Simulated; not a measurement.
Input and command of a calculation (plane waves; scalar-relativistic PAW potentials unless the input names others):

```yaml
crystal:
  lattice:
    - [0.0, -5.5743817694, -5.2431684049]
    - [-4.8275562227, 2.7871908847, -5.2431684049]
    - [4.8275562227, 2.7871908847, -5.2431684049]
  atoms:
    - { symbol: Mn, position: [0.3888261278, 0.0539829903, 0.0551391006], spin: 1.0 }
    - { symbol: Ga, position: [0.0583355239, 0.3880348651, 0.0555411183] }
    - { symbol: Ga, position: [0.3889675117, 0.7236701533, 0.3892608587] }
    - { symbol: Ga, position: [0.3889689195, 0.3880306889, 0.7248848692] }
    - { symbol: Ga, position: [0.0583216268, 0.054304676, 0.3892529778] }
    - { symbol: Ga, position: [0.7227177762, 0.7236851151, 0.0555291301] }
    - { symbol: Ga, position: [0.7231014005, 0.3884200955, 0.3896722483] }
    - { symbol: Ga, position: [0.0575640668, 0.7229204178, 0.7241457862] }
    - { symbol: Ga, position: [0.7227084384, 0.0543084381, 0.7248389811] }
    - { symbol: Ga, position: [0.1114081171, 0.108535573, 0.7779619787] }
    - { symbol: Ga, position: [0.7789307887, 0.4442801907, 0.7791731041] }
    - { symbol: Ga, position: [0.1113773093, 0.7767036888, 0.1098318013] }
    - { symbol: Ga, position: [0.1125952725, 0.4442709858, 0.4454917539] }
    - { symbol: Ga, position: [0.7794546152, 0.1096147195, 0.1108514551] }
    - { symbol: Ga, position: [0.443253949, 0.776693753, 0.7779253894] }
    - { symbol: Ga, position: [0.4442685033, 0.4447712942, 0.1108457008] }
    - { symbol: Ga, position: [0.7789188929, 0.7779313339, 0.4454786126] }
    - { symbol: Ga, position: [0.4442557175, 0.1095992317, 0.4459851045] }
    - { symbol: "N", position: [0.2575710272, 0.9229321298, 0.9241827996] }
    - { symbol: "N", position: [0.931620584, 0.26339394, 0.9303278143] }
    - { symbol: "N", position: [0.2637599162, 0.5969679102, 0.2646412103] }
    - { symbol: "N", position: [0.2637615155, 0.2633956573, 0.598184395] }
    - { symbol: "N", position: [0.9316186916, 0.9290865838, 0.264647051] }
    - { symbol: "N", position: [0.5980580473, 0.596973528, 0.9303375969] }
    - { symbol: "N", position: [0.5977738775, 0.263118936, 0.2643465067] }
    - { symbol: "N", position: [0.9311320457, 0.5964759737, 0.5976935024] }
    - { symbol: "N", position: [0.5980575216, 0.9290909584, 0.5981818128] }
    - { symbol: "N", position: [0.317104033, 0.3304840078, 0.9836808462] }
    - { symbol: "N", position: [0.9843702968, 0.6496803801, 0.9866537519] }
    - { symbol: "N", position: [0.3171015305, 0.9824363249, 0.3316847731] }
    - { symbol: "N", position: [0.3200847931, 0.6496864754, 0.6509274458] }
    - { symbol: "N", position: [0.9865178673, 0.3187028838, 0.3199466302] }
    - { symbol: "N", position: [0.6651623422, 0.9823924071, 0.9836914533] }
    - { symbol: "N", position: [0.6533714421, 0.6518337415, 0.3199454356] }
    - { symbol: "N", position: [0.9843537058, 0.9854382008, 0.6509200425] }
    - { symbol: "N", position: [0.6533815658, 0.318702833, 0.6531021449] }
  host:
    lattice:
      - [3.2183708151, 0.0, 0.0]
      - [-1.6091854076, 2.7871908847, 0.0]
      - [0.0, 0.0, 5.2431684049]
    atoms:
      - { symbol: Ga, position: [0.6666666667, 0.3333333333, 0.4991348624] }
      - { symbol: Ga, position: [0.3333333333, 0.6666666667, 0.9991348624] }
      - { symbol: "N", position: [0.6666666667, 0.3333333333, 0.8758651376] }
      - { symbol: "N", position: [0.3333333333, 0.6666666667, 0.3758651376] }
total_charge: -1
basis:
  ecutwfc: 420
  xc_grid: 2
kpoints:
  mp_grid: { grid: [2, 2, 2], shift: [0.5, 0.5, 0.5] }
hamiltonian:
  xc: scan0x
scf:
  occupations: { method: gaussian, width: 0.01 }
  max_iter: 75
output:
  forces: true
  eigenvalues: true
magnetization:
  spin_polarized: true
```

```bash
dft run input.yaml --threads 4 --pin off --max-ram 8192MiB --backend cpu --events-out ev --progress --plain --runs-dir out
```

Task: What is wrong with this input?

Result: The program refuses it, because of an unknown functional (hamiltonian.xc: "pbe" → "scan0x"). With the sound run's settings it is accepted.

Abridged log:
```
Error: YAML parse error: error: line 60 column 7: hamiltonian.xc: unknown variant `scan0x`, expected one of `lda`, `lda-pw`, `pw92`, `pbe`, `pbesol`, `rpbe`, `revpbe`, `blyp`, `pbe0`, `revpbe0`, `b3lyp`, `b3lyp5`, `hse06`, `wpbeh`, `hiss`, `lc_wpbe`, `cam_b3lyp`, `hf`, `r2scan`, `r2scanh`, `r2scan0`, `r2scan50`
  --> <input>:60:7
   |
58 |   mp_grid: { grid: [2, 2, 2], shift: [0.5, 0.5, 0.5] }
59 | hamiltonian:
60 |   xc: scan0x
   |       ^ hamiltonian.xc: unknown variant `scan0x`, expected one of `lda`, `lda-pw`, `pw92`, `pbe`, `pbesol`, `rpbe`, `revpbe`, `blyp`, `pbe0`, `revpbe0`, `b3lyp`, `b3lyp5`, `hse06`, `wpbeh`, `hiss`, `lc_wpbe`, `cam_b3lyp`, `hf`, `r2scan`, `r2scanh`, `r2scan0`, `r2scan50`
61 | scf:
62 |   occupations: { method: gaussian, width: 0.01 }
   |
```